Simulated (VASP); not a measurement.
**InTe: electric field gradients with PBE**

The system is InTe.

```
CELL_PARAMETERS angstrom
0.00000 2.88500 2.88500
2.88500 0.00000 2.88500
2.88500 2.88500 0.00000
ATOMIC_POSITIONS crystal
In 0.00000 0.00000 0.00000
Te 0.50000 0.50000 0.50000
```

```json
{
 "Program": "VASP 6.6.1",
 "Task": "electric field gradients",
 "Functional": "PBE",
 "Potentials or basis": "VASP PAW PBE potentials, release 64 (In_d, Te)",
 "Cutoff": "520 eV",
 "k mesh": "12 × 12 × 12",
 "Occupations": "fermi-dirac, width 0.03 eV",
 "Spin": "no spin polarisation",
 "Dipole correction": "no",
 "Further INCAR settings": "ALGO = Normal; EDIFF = 1e-08; NBANDS = 16"
}
```

```yaml
Pressure: 19.4 GPa
Band_gap_on_the_k_mesh: none (metal or under the smearing width)
```

Levels at points of the mesh, in eV from the Fermi level:
| k point | band 6 | band 7 | band 8 | band 9 | band 10 | band 11 | band 12 | band 13 |
| --- | --- | --- | --- | --- | --- | --- | --- | --- |
| (0.00, 0.00, 0.00) | -14.31 | -2.15 | -2.15 | -2.15 | -1.27 | 5.23 | 5.23 | 5.23 |
| (0.50, 0.00, 0.00) | -12.55 | -8.46 | -1.73 | -1.73 | 0.87 | 1.54 | 1.54 | 2.84 |
| (0.50, 0.50, 0.00) | -11.38 | -6.85 | -4.33 | -4.32 | -4.32 | 1.97 | 7.96 | 7.96 |

Electric field gradients, principal values (V/Å²):
```tsv
atom	Vxx	Vyy	Vzz
1 In	0.002	0.002	-0.004
2 Te	0.000	0.000	0.000
```

Wall time 27 s on 1 thread of Intel(R) Xeon(R) 6975P-C (Granite Rapids) (shared host), peak memory 0.2 GiB.

Caveat: so large a pressure means that the cell lies far from this level's equilibrium, or that cutoff or potentials fall short. The run has no spin-orbit coupling, so splittings on Te are missing.
